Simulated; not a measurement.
# ScC: trial inputs, part 2 of 2

The task: vary one input for ScC at random, run each variation, and where one fails, undo its changes one group at a time.

DFT PBE, scalar-relativistic, plane waves, PAW for the reference; the trials change it, as their inputs show. Earlier steps stand in the parts before.

These settings were drawn at random to show what each does; none of the numbers is a converged property of the crystal.

The input of step 2, to which the differences refer:

```yaml
crystal:
  lattice:
    - [0.0, 2.342873, 2.342873]
    - [2.342873, 0.0, 2.342873]
    - [2.342873, 2.342873, 0.0]
  atoms:
    - { symbol: Sc, position: [0.0, 0.0, 0.0] }
    - { symbol: C, position: [0.5, 0.5, 0.5] }
basis:
  ecutwfc: 420
kpoints:
  mp_grid: { grid: [8, 8, 8] }
hamiltonian:
  xc: pbe
scf:
  occupations: { method: gaussian, width: 0.1 }
output:
  forces: true
  stress: true
  eigenvalues: true
```

## Step 8: Trial 4, with the k-points set back

The input, input.yaml:

```yaml
crystal:
  lattice:
    - [0.0, 2.342873, 2.342873]
    - [2.342873, 0.0, 2.342873]
    - [2.342873, 2.342873, 0.0]
  atoms:
    - { symbol: Sc, position: [0.0, 0.0, 0.0] }
    - { symbol: C, position: [0.5, 0.5, 0.5] }
total_charge: 0.5
basis:
  ecutwfc: 420
kpoints:
  mp_grid: { grid: [8, 8, 8] }
hamiltonian:
  xc: pbe
scf:
  occupations: { method: fermi_dirac, width: "100 K" }
  max_iter: 15
  convergence: { dr2_threshold: "1e-23 eV" }
output:
  forces: true
  stress: true
  eigenvalues: true
```

On the command line:

```
$ dft run input.yaml --threads 1 --pin off --max-ram 1331MiB --backend cpu --events-out ev --progress --plain --runs-dir out
```

Standard output, shortened:

```text
Warning: RAYON_NUM_THREADS=1 ignored (pool sized by the plan → 1); use --threads N
[...]
Pseudopotentials: kind: paw
Pseudopotential: Sc, paw, valence charge 11, recommended cutoff 420 eV (normal), Sc.paw
Pseudopotential: C, paw, valence charge 4, recommended cutoff 420 eV (normal), C.paw
Functional definition: PBE
[...]
Crystal: 2 atoms, lattice volume = 25.720 Å³
Basis set: ecut = 420 eV, 531 PW (Γ), exchange–correlation on 48×48×48 points (8 copies of the dense FFT grid, shifted against one another)
Bands: 12, of which v1, the nominal top of the filled ones, is band 7 counted from 1 (6 counted from 0)
Symmetry: 48 space group operations
Space group: Fm-3m (ITA 225), of the structure as read, at distance tolerance 3.0e-5 Å
k-points: 29 of 512
[...]
SCF iter   1: F=—  HF=-2392.607153 eV  |F-HF|=—  |Δ(HF+E_count)|=         —  Δρ=7.40e-2  dr2=1.72e0  ethr=1.77e-3  ⟨swp⟩=4.1  Hψ=1651  notcnv=0
[...]
SCF iter  14: F=-2392.129561 eV  HF=-2392.129561 eV  |F-HF|=4.55e-13  |Δ(HF+E_count)|=  9.09e-13  Δρ=1.09e-13  dr2=2.02e-24  ethr=1.00e-12  ⟨swp⟩=1.0  Hψ=464  notcnv=0
[...]
SCF converged after 14 iterations
Free energy (F): -2392.129561 eV
[...]
E sigma→0 (E₀):  -2392.128797 eV
Entropy (-TS):   -0.001529 eV (-0.765 meV/atom)
Fermi energy:    10.117973 eV
[...]
--- Forces (eV/Å), atoms counted from 1 ---
  atom   1  Sc    -0.00000000     0.00000000    -0.00000000
  atom   2  C      0.00000000     0.00000000     0.00000000
[...]
--- Stress (GPa, compression-positive) ---
       25.429237       0.000000      -0.000000
        0.000000      25.429237       0.000000
        0.000000       0.000000      25.429237
  P = ⅓ Tr σ = 25.4292 GPa (254.292 kbar)
--- Band table (eV; the first three rows and the last of 29) ---
  k-point 0: bands = ["-37.1829", "-15.6515", "-15.6515", "-15.6515", "0.1157", "12.3585", "12.3585", "12.3585", "13.5730", "13.5730", "13.5730", "14.5451"]
[...]
```

Wall time 2.9 s (1 thread of an x86-64 CPU, shared host); peak memory 0.3 GiB.

The run converges in 14 SCF iterations on 29 irreducible k-points: pressure 25.43 GPa (with the neutralising background of the charged cell), no gap on the mesh.

## Step 9: Trial 5

Edit input.yaml of step 2 so:

```diff
@@ -8,4 +8,5 @@
     - { symbol: C, position: [0.5, 0.5, 0.5] }
+total_charge: 0.1
 basis:
-  ecutwfc: 420
+  ecutwfc: 540
 kpoints:
@@ -14,4 +15,7 @@
   xc: pbe
+  hubbard: { sites: [{ site: 4, l: d, u_eff: 3.0 }] }
 scf:
   occupations: { method: gaussian, width: 0.1 }
+  max_iter: 30
+  convergence: { dr2_threshold: "1e-4 eV" }
 output:
```

On the command line:

```
$ dft run input.yaml --threads 1 --pin off --max-ram 1331MiB --backend cpu --events-out ev --progress --plain --runs-dir out
```

Standard output:

```text
Error: invalid value for `hamiltonian.hubbard.sites[].site`: index 4 out of range (n_sites = 2)
```

Run time: 0.26 s. Hardware: 1 thread, shared host; peak memory 0.09 GiB.

The program refuses the input.

## Step 10: Trial 5, with the Hubbard term set back

Edit input.yaml of step 9 so:

```diff
@@ -15,3 +15,2 @@
   xc: pbe
-  hubbard: { sites: [{ site: 4, l: d, u_eff: 3.0 }] }
 scf:
```

On the command line:

```
$ dft run input.yaml --threads 1 --pin off --max-ram 1331MiB --backend cpu --events-out ev --progress --plain --runs-dir out
```

Standard output, shortened:

```text
Warning: scf.convergence.dr2_threshold = 1e-4 eV is looser than this run's default, which is 1e-7 eV or tighter. The error in the forces grows as the threshold's square root, so leave the key out unless less accurate forces are enough
Warning: output.stress: scf.convergence.dr2_threshold = 1e-4 eV is looser than the 2e-10 eV advised for a printed stress (1e-10 eV for each atom of the cell: 2). What an SCF threshold leaves in a stress goes as its square root, and in the free energy as the threshold itself, and one [...]
Warning: RAYON_NUM_THREADS=1 ignored (pool sized by the plan → 1); use --threads N
[...]
Pseudopotentials: kind: paw
Pseudopotential: Sc, paw, valence charge 11, recommended cutoff 420 eV (normal), Sc.paw
Pseudopotential: C, paw, valence charge 4, recommended cutoff 420 eV (normal), C.paw
Functional definition: PBE
[...]
Crystal: 2 atoms, lattice volume = 25.720 Å³
Basis set: ecut = 540 eV, 725 PW (Γ), exchange–correlation on 54×54×54 points (8 copies of the dense FFT grid, shifted against one another)
Bands: 12, of which v1, the nominal top of the filled ones, is band 7 counted from 1 (6 counted from 0)
Symmetry: 48 space group operations
Space group: Fm-3m (ITA 225), of the structure as read, at distance tolerance 3.0e-5 Å
k-points: 29 of 512
[...]
SCF iter   1: F=—  HF=-2388.085927 eV  |F-HF|=—  |Δ(HF+E_count)|=         —  Δρ=1.26e-2  dr2=4.66e-2  ethr=1.77e-3  ⟨swp⟩=4.2  Hψ=1679  notcnv=0
[...]
SCF iter   6: F=-2388.070676 eV  HF=-2388.070676 eV  |F-HF|=4.56e-10  |Δ(HF+E_count)|=   6.22e-8  Δρ=2.23e-6  dr2=1.01e-9  ethr=3.45e-10  ⟨swp⟩=2.2  Hψ=1128  notcnv=0
[...]
SCF converged after 6 iterations
Free energy (F): -2388.070676 eV
[...]
E sigma→0 (E₀):  -2388.063495 eV
Entropy (-TS):   -0.014362 eV (-7.181 meV/atom)
Fermi energy:    10.245291 eV
[...]
--- Forces (eV/Å), atoms counted from 1 ---
  atom   1  Sc    -0.00000000     0.00000000     0.00000000
  atom   2  C      0.00000000    -0.00000000     0.00000000
[...]
--- Stress (GPa, compression-positive) ---
        4.885772      -0.000000      -0.000000
       -0.000000       4.885772       0.000000
       -0.000000       0.000000       4.885772
  P = ⅓ Tr σ = 4.8858 GPa (48.858 kbar)
--- Band table (eV; the first three rows and the last of 29) ---
  k-point 0: bands = ["-37.1453", "-15.6130", "-15.6130", "-15.6130", "0.1029", "12.4689", "12.4689", "12.4689", "13.4647", "13.4647", "13.4647", "14.5008"]
[...]
```

It took 2.9 s on 1 thread of an x86-64 CPU, shared host; peak memory 0.31 GiB.

The run converges in 6 SCF iterations on 29 irreducible k-points: pressure 4.89 GPa (with the neutralising background of the charged cell), no gap on the mesh. It warns that the SCF threshold is loose for the forces; that the typed SCF threshold is loose for the stress.

## Step 11: Trial 6

The input, input.yaml:

```yaml
crystal:
  lattice:
    - [0.0, 2.342873, 2.342873]
    - [2.342873, 0.0, 2.342873]
    - [2.342873, 2.342873, 0.0]
  atoms:
    - { symbol: Sc, position: [0.0, 0.0, 0.0] }
    - { symbol: C, position: [0.5, 0.5, 0.5] }
  symmetry: { time_reversal: false }
total_charge: 1
basis: {}
kpoints:
  mp_grid: { kspacing: 0.87 }
hamiltonian:
  xc: pbe
  hubbard:
    sites: [{ species: Sc, l: d, u_eff: 7.2 }]
    projectors: ortho-atomic
scf:
  occupations: { method: gaussian, width: 0.1 }
  max_iter: 60
output:
  forces: false
  stress: true
  eigenvalues: true
  dos: { projected: true }
```

On the command line:

```
$ dft run input.yaml --threads 1 --pin off --max-ram 1331MiB --backend cpu --events-out ev --progress --plain --runs-dir out
```

Standard output:

```text
Error: inconsistent input (crystal.symmetry.time_reversal, crystal.symmetry.detect): time_reversal: false is refused where crystal.symmetry.detect is not typed false — with detection left on, false cannot take time reversal from the run: detection, or the section that takes its place, decides whether it is kept; type detect: false (a key that needs symmetry detection or time reversal refuses this as the deck is read) to solve every point of the mesh, or of kpoints.list, by itself, or drop time_reversal
```

It took 0.03 s on 1 thread, shared host; peak memory 0.05 GiB.

The program refuses the input.

## Step 12: Trial 6, with the symmetry keys set back

Edit input.yaml of step 11 so:

```diff
@@ -8,3 +8,2 @@
     - { symbol: C, position: [0.5, 0.5, 0.5] }
-  symmetry: { time_reversal: false }
 total_charge: 1
```

On the command line:

```
$ dft run input.yaml --threads 1 --pin off --max-ram 1331MiB --backend cpu --events-out ev --progress --plain --runs-dir out
```

Standard output, shortened:

```text
Warning: RAYON_NUM_THREADS=1 ignored (pool sized by the plan → 1); use --threads N
[...]
Pseudopotentials: kind: paw
Pseudopotential: Sc, paw, valence charge 11, recommended cutoff 420 eV (normal), Sc.paw
Pseudopotential: C, paw, valence charge 4, recommended cutoff 420 eV (normal), C.paw
Functional definition: PBE
[...]
Crystal: 2 atoms, lattice volume = 25.720 Å³
Basis set: ecut = 420 eV, 531 PW (Γ)
Bands: 11, of which v1, the nominal top of the filled ones, is band 7 counted from 1 (6 counted from 0)
Symmetry: 48 space group operations
Space group: Fm-3m (ITA 225), of the structure as read, at distance tolerance 3.0e-5 Å
k-points: 4 of 27
[...]
SCF iter   1: F=—  HF=-2394.021087 eV  |F-HF|=—  |Δ(HF+E_count)|=         —  Δρ=8.71e-2  dr2=1.61e0  ethr=3.10e-3  ⟨swp⟩=4.0  Hψ=230  notcnv=0
[...]
SCF iter   7: F=-2393.579719 eV  HF=-2393.579719 eV  |F-HF|=1.45e-8  |Δ(HF+E_count)|=   1.56e-7  Δρ=9.49e-6  dr2=3.21e-8  ethr=7.14e-10  ⟨swp⟩=7.2  Hψ=223  notcnv=0
[...]
SCF converged after 7 iterations
Free energy (F): -2393.579719 eV
[...]
E sigma→0 (E₀):  -2393.564093 eV
Entropy (-TS):   -0.031251 eV (-15.626 meV/atom)
Fermi energy:    11.031654 eV
[...]
--- Stress (GPa, compression-positive) ---
       65.904580      -0.000000      -0.000000
       -0.000000      65.904580       0.000000
        0.000000       0.000000      65.904580
  P = ⅓ Tr σ = 65.9046 GPa (659.046 kbar)
--- Band table (eV) ---
  k-point 0: bands = ["-38.2804", "-16.6842", "-16.6842", "-16.6842", "0.5997", "12.9388", "12.9388", "12.9388", "16.2703", "16.2703", "16.2703"]
[...]
Occupation matrices written to <dir>
```

Wall time 1.5 s (1 thread of an x86-64 CPU, shared host); peak memory 0.27 GiB.

The run converges in 7 SCF iterations on 4 irreducible k-points: pressure 65.90 GPa (with the neutralising background of the charged cell), no gap on the mesh. It warns that the count of filled bands differs between k-points. Under a U the state reached may not be the lowest.

## Step 13: The trials side by side

The summary covers parts 1 to 2.

| trial | keys drawn | first outcome | set back | last run, energy against the reference (per atom) | its CPU time |
| --- | --- | --- | --- | --- | --- |
| 1 | the Hubbard term, the wavefunction cutoff, the mixing, the spin settings | converged | none | n/a | 4.6 s |
| 2 | the band count, the SCF limits, the functional | converged | none | n/a | 2 s |
| 3 | the Hubbard term, the band count, the k-points, the grid and accuracy keys | refused | the k-points | n/a | 4.3 s |
| 4 | the charge, the SCF limits, the k-points, the occupations | refused | the k-points | n/a | 2.9 s |
| 5 | the Hubbard term, the charge, the wavefunction cutoff, the SCF limits, the spin settings | refused | the Hubbard term | n/a | 2.8 s |
| 6 | the Hubbard term, the charge, the wavefunction cutoff, the SCF limits, the k-points, the outputs asked, the symmetry keys, the task | refused | the symmetry keys | n/a | 1.4 s |

Of the 6 drawn inputs in this table 2 converged at once. The first thing set back was most often the k-points. Energies (at zero smearing) are compared only where functional, U, dispersion, potentials, charge, fields and number of atoms are the reference's. Settings here are deliberately varied, not converged.
